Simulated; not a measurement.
Crystal: VSe2.

```xyz
3
Lattice="3.3550 0.0000 0.0000 -1.6775 2.9055 0.0000 0.0000 0.0000 6.1340" Properties=species:S:1:pos:R:3 pbc="T T T"
Se    1.6775    0.9685    4.6005
Se    0.0000    1.9370    1.5335
V     0.0000    0.0000    0.0000
```

A run of the program on this cell left the log below. Logs are shortened: lines on timing, memory, paths and dates and some standing lists are left out, and cuts for length are marked.

```text
Warning: output.stress: scf.convergence.dr2_threshold = 1e-7 eV (the SCF's general default) is looser than the 3e-10 eV advised for a printed stress (1e-10 eV for each atom of the cell: 3). What an SCF threshold leaves in a stress goes as its square root, and in the free energy as the threshold itself, and one threshold admits the most on a small cell: of the crystals measured, under no hybrid functional and no lock of the moments, on runs that ended without the residual-converged pass, on stresses that held no estimate of that error, the worst erred by over 100 MPa in a component at 1e-7 eV an atom and by under 5 at 1e-10. Set scf.convergence.dr2_threshold to 3e-10 eV or tighter. The threshold is an SCF's pass mark: one that does not reach it within its budget of iterations ends unconverged, or closes short of it on a stop that the run arms, and scf.convergence.dr2_threshold's page says what that costs each kind of run
Warning: RAYON_NUM_THREADS=2 ignored (pool sized by the plan → 2); use --threads N
Engine: dft, aarch64-unknown-linux-gnu
Pseudopotentials: kind: paw
Pseudopotential: Se, paw, valence charge 16, recommended cutoff 420 eV (normal), Se.paw
Pseudopotential: V, paw, valence charge 13, recommended cutoff 420 eV (normal), V.paw
Functional definition: PBE
  parameter kappa = 0.804
  parameter beta = 0.06672455060314922
  exchange = pbe_x(kappa = kappa, mu = beta*pi^2/3)
  correlation = pbe_c(beta = beta)
Crystal: 3 atoms, lattice volume = 59.794 Å³
Basis set: ecut = 420 eV, 1185 PW (Γ), exchange–correlation on 48×48×90 points (8 copies of the dense FFT grid, shifted against one another)
Bands: 28, of which v1, the nominal top of the filled ones, is band 23 counted from 1 (22 counted from 0)
Symmetry: 12 space group operations
Space group: P-3m1 (ITA 164), of the structure as read, at distance tolerance 3.9e-5 Å
Magnetic group: BNS 164.85 (UNI 1315), of the structure as read, at distance tolerance 3.9e-5 Å
k-points: 35 of 256
Non-local potential: Se, projectors of the file, l = 0: 2, l = 1: 2, l = 2: 3, l = 3: 1
Non-local potential: V, projectors of the file, l = 0: 3, l = 1: 2, l = 2: 3, l = 3: 1
PAW form: soft (Blöchl's): semilocal exchange-correlation on the pseudo side does not see the compensation charge
PAW one-centre angular grid: Se, 590 points (default); XC on 64 Gauss nodes
PAW one-centre angular grid: V, 590 points (default); XC on 64 Gauss nodes
Initial density: superposition of atomic densities (chi_scale 0.1, normalization cell, long waves kept (reshape's long-wave potential 0.07 eV rms))
Starting moments: Σ|m| = 1 μB on 1 of 3 sites
Initial wavefunctions: pseudopotential atomic-orbital guess
[... 31 lines left out ...]
Harris-Foulkes:  -13852.603115 eV  (|F-HF|=2.11e-9)
Internal energy: -13852.591787 eV  (E = F + TS)
E sigma→0 (E₀):  -13852.597451 eV
Entropy (-TS):   -0.011329 eV (-3.776 meV/atom)
Fermi energy:    10.823246 (↑ 11.006638, ↓ 10.647513) eV
--- Per-component energies (eV) ---
  E_band       = -915.714948
  E_kinetic    = 574.306385
  E_local      = -6055.480028  (includes V_loc(G=0)·N_el)
  E_nonlocal   = -1236.663123
  E_hartree    = 2962.387352
  E_xc         = -339.715434
  E_vxc        = -362.868469  (∫ρ·V_xc dr)
  E_paw        = -4935.381425  (= ΣΔE_a)
  E_vpaw       = 240.216550  (= ΣTr[D̂ρ^β])
  E_aug_tail   = -0.000837  (compensation charges beyond the density's cutoff)
  E_ewald      = -4822.044678
  E_smearing   = -0.011329  (= −TS)
  E_closure    = -0.000000  (closes the sum)
  Σ components = -13852.603115   (vs F -13852.603115, Δ=0.00e0)
--- Forces (eV/Å), atoms counted from 1 ---
  atom   1  Se     0.00000000    -0.00000000    -0.34552726
  atom   2  Se     0.00000000     0.00000000     0.34552726
  atom   3  V      0.00000000     0.00000000     0.00000000
  max |Σ_I F_I| component: 1.05e-30 eV/Å
--- Stress (GPa, compression-positive) ---
        3.456747       0.000000       0.000000
        0.000000       3.456747       0.000000
        0.000000       0.000000       4.589615
  P = ⅓ Tr σ = 3.8344 GPa (38.344 kbar)
--- Band table (eV; the first three rows and the last of 70) ---
  k-point 0 ↑: bands = ["-54.2904", "-36.8256", "-36.8256", "-36.8251", "-36.8251", "-36.7947", "-36.7947", "-36.7942", "-36.7942", "-36.7805", "-36.7798", "-28.1300", "-28.1300", "-28.0953", "-3.8108", "-2.3696", "4.7769", "8.2270", "8.2270", "10.2424", "10.2424", "10.2613", "10.4947", "11.6759", "11.6759", "13.9919", "13.9919", "17.0233"]
  k-point 1 ↑: bands = ["-54.2904", "-36.8257", "-36.8257", "-36.8250", "-36.8250", "-36.7946", "-36.7946", "-36.7943", "-36.7943", "-36.7804", "-36.7799", "-28.1300", "-28.1300", "-28.0953", "-3.6840", "-2.5830", "5.3146", "8.2402", "8.2402", "8.9963", "10.2391", "10.2391", "10.9072", "11.5914", "11.5914", "14.1149", "14.1149", "17.1791"]
  k-point 2 ↑: bands = ["-54.2904", "-36.8257", "-36.8257", "-36.8250", "-36.8250", "-36.7945", "-36.7945", "-36.7944", "-36.7944", "-36.7802", "-36.7800", "-28.1300", "-28.1300", "-28.0953", "-3.4889", "-2.8597", "6.2019", "7.7622", "8.2537", "8.2537", "10.2359", "10.2359", "10.9990", "11.5126", "11.5126", "14.2340", "14.2340", "17.3659"]
  k-point 34 ↓: bands = ["-53.2626", "-36.8387", "-36.8380", "-36.8372", "-36.8370", "-36.8030", "-36.8029", "-36.8024", "-36.8018", "-36.7829", "-36.7829", "-27.2301", "-27.2060", "-26.9881", "-1.7007", "-1.6203", "5.7074", "6.0239", "6.9978", "7.4085", "8.2715", "8.5547", "11.6889", "12.1668", "12.3211", "13.6028", "14.3321", "17.2446"]
```

What input gives this log?

Single point with PBE, collinear spin, ferromagnetic start. The files as run (others can give the same):

input.yaml
```yaml
crystal:
  lattice:
    - [3.355, 0.0, 0.0]
    - [-1.6775, 2.9055152297, 0.0]
    - [0.0, 0.0, 6.134]
  atoms:
    - { symbol: Se, position: [0.6666666667, 0.3333333333, 0.75] }
    - { symbol: Se, position: [0.3333333333, 0.6666666667, 0.25] }
    - { symbol: V, position: [0.0, 0.0, 0.0], spin: 1.0 }
hamiltonian:
  xc: pbe
  pseudopotentials: { kind: paw }
magnetization:
  spin_polarized: true
  initial_magnetization: 1.0
  spin_locking: { lock_magnetization: hard }
kpoints:
  mp_grid: { grid: [8, 8, 4] }
scf:
  occupations: { method: fermi_dirac, width: 0.05 }
  lower_state_search: "off"
output:
  forces: true
  stress: true
  eigenvalues: true
```

Potentials or basis: built-in PAW.
Launch:
```sh
$ dft run input.yaml --threads 2 --pin off --max-ram 5632MiB --backend cpu --events-out ev --progress --plain --runs-dir out
```

Caveat: this functional lacks dispersion, which binds the layers, so the pressure and a relaxed spacing across them are unreliable; the total moment is fixed, so each spin has its own Fermi level; the thresholds are loose for stress.

Run time: the PBE single point behind this (3 atoms in its input) took 7.1 s (wall time) on 2 threads of Arm Neoverse V1, with a peak memory of 0.39 GiB. The host was shared, so the time is rough. The program was a development build.
